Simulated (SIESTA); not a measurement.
Al2O3, 10 atoms in the cell. It takes space group R-3 (No. 148, trigonal). Conventional cell: a = 4.798 Å, b = 4.798 Å, c = 13.388 Å, α = 90.00°, β = 90.00°, γ = 120.00°. Around Al (site symmetry 3) lie 6 O at 1.83 to 2.00 Å. Al (site symmetry -3) is surrounded by 6 O at 1.92 Å. Around Al (site symmetry -3) lie 6 O at 1.91 Å. O (site symmetry 1) is surrounded by 4 Al at 1.83 to 2.00 Å. Measurements of this composition are mostly on another form, of space group No. 167.

* Program: SIESTA 5.4.2
* Task: band structure
* Functional: PBEsol
* Potentials or basis: PseudoDojo 0.4 standard (PBEsol files)
* Basis: DZP (energy shift 0.003 Ry)
* Grid cutoff: 800 Ry
* Energy shift: 0.003 Ry
* k mesh: 7 × 7 × 7
* Occupations: fermi-dirac, width 0.05 eV
* Spin: no spin polarisation

Potentials or basis: PseudoDojo 0.4 standard (PBEsol files), DZP (energy shift 0.003 Ry).

Command:

```bash
$ siesta Al2O3.fdf > Al2O3.out 2>&1
```

Hardware: 1 thread of Arm Neoverse V1, on a shared host.

Task: Estimate the wall time of this run.

Result: It took 9 min on 1 thread of Arm Neoverse V1, on a shared host, peak memory 0.95 GiB. Counts: scf iterations 10, k points 172, bands 130.
